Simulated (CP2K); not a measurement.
Runs of CP2K 2026.2 on AlPt3. Symmetry: Pm-3m, No. 221, cubic system. Conventional cell: a = 3.890 Å, b = 3.890 Å, c = 3.890 Å, α = 90.00°, β = 90.00°, γ = 90.00°. Around Pt (site symmetry 4/mmm) lie 8 Pt at 2.75 Å and 4 Al at 2.75 Å. Around Al (site symmetry m-3m) lie 12 Pt at 2.75 Å. The cell comes from a database or a generator and needn't be the stable form of this composition.

| level | cutoff of the non-local correlation (Ry) | gap on the mesh (eV) | pressure (GPa) |
| --- | --- | --- | --- |
| LDA | - | none | -5.7 |
| BEEF-vdW | 300 | none | (b) |
| r2SCAN | - | none | 0.6 |
| PBEsol | - | none | (a) |
| BLYP | - | none | 16.3 |
| vdW-DF-cx | 300 | none | -0.5 |

Alike in all rows: task atomic charges; potentials or basis POTENTIAL_UZH Pt GTH-PBE-q18, Al GTH-PBE-q3; TZVP-MOLOPT-PBE-GTH basis; no spin polarisation; cell as given; k mesh 7 × 7 × 7; smearing fermi-dirac 0.05 eV.

**Question.** Fill in the values left out.

**Answer.** (a) -2.4; (b) 8.6.

Caveats: the potentials were made for another functional, which shifts forces and pressure; the basis of atomic orbitals isn't converged, which shifts pressures, moduli and gaps.

A k mesh can miss the band edges, and the runs leave out spin-orbit coupling on Pt.

A gap of «none» marks a metal or a gap under the smearing width.

Runs at the PBE level aren't shown here.

Cost: 6 timed runs behind this (inputs of 4 atoms) took 66 s to 2.6 min of wall time each (median 70 s), on one thread of Arm Neoverse V2. Launch command: `OMP_NUM_THREADS=1 cp2k.psmp -i alpt3_charges.inp -o alpt3_charges.out`. The hosts were shared with other jobs.
